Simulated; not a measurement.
This script for a check of forces and pressure against finite differences of Ir (distorted cell) with the Python package of the program (0.2.0) holds a mistake.

Script `fdcheck.py`:
```python
import dft as az
import numpy as np

VECTORS = np.array([
    [0.01891, 1.93149, 1.90592],
    [1.94763, 0.03204, 1.89279],
    [1.95886, 1.9296, 0.0208],
])
SITES = [
    ("Ir", (0.0, 0.0, 0.0)),
]


def make_crystal(cell):
    crystal = az.Crystal(lattice=az.Lattice.of(cell))
    for symbol, position in SITES:
        crystal = crystal.atom(symbol, position)
    return crystal

def solve(crystal):
    return (
        crystal
        .occupations("Fermi-Dirac", width=0.1)
        .functional(az.Functional.PBESOL)
        .basis(540, xc_grid=2)
        .kpoints(9, 9, 9)
        .scf(tolerance=1e-09)
        .forces()
        .stress()
        .run(threads=1)
    ).report


centre = solve(make_crystal(VECTORS))
start = make_crystal(VECTORS)
volume = abs(np.linalg.det(VECTORS))
larger, smaller = (solve(make_crystal(VECTORS * (1 + sign * 0.005) ** (1 / 3)))["lagrangian_ev"] for sign in (1, -1))
numerical = -(larger - smaller) / (0.01 * volume) * 160.21766
print(f"pressure: analytic {np.trace(centre['stress_gpa']) / 3:.3f}, numerical {numerical:.3f} GPa")
```

```console
$ python fdcheck.py
Traceback (most recent call last):
  File "fdcheck.py", line 34, in <module>
    centre = solve(make_crystal(VECTORS))
  File "fdcheck.py", line 23, in solve
    .occupations("Fermi-Dirac", width=0.1)
     ^^^^^^^^^^^
AttributeError: 'Crystal' object has no attribute 'occupations'
$ echo $?
1
```

What is wrong, and how is it mended?

The fault: settings are called on the crystal, without .calculation(). Mended:

```diff
--- before
+++ after
@@ -21,3 +21,3 @@
     return (
-        crystal
+        crystal.calculation()
         .occupations("Fermi-Dirac", width=0.1)
```

With that change:

Running `python fdcheck.py` prints:
```text
DeckWarning: output.stress: scf.convergence.dr2_threshold = 1e-9 eV is looser than the 1e-10 eV advised for a printed stress (1e-10 eV for each atom of the cell: 1). What an SCF threshold leaves in a stress goes as its square root, and in the free energy as the threshold itself, and one threshold admits the most on a small cell: of the crystals measured, under no hybrid functional and no lock of the moments, on runs that ended without the residual-converged pass, on stresses that held no [...]
pressure: analytic -0.182, numerical -0.172 GPa
```
(Warnings from the package without file and line, shortened.)

Caveats:
- For a metal this k-point mesh is coarse: on a finer one energies can move by several to tens of meV an atom and pressures by half a GPa or more, differences at one mesh by less.
- Of the deposited cell: the entry's cell lengths or inner coordinates differ somewhat from later room-temperature determinations.
- Pressure is positive in compression.
- Spin-orbit coupling, which matters for elements this heavy, is left out.
- The cell is a database structure, distorted on purpose.
- The central difference errs as the square of the step, so the shorter step is the fairer test; what remains comes from the finite grid and the SCF threshold.
- It ran for 11 s on 1 thread of Arm Neoverse V2, with other jobs on the host, peak memory 0.43 GiB.
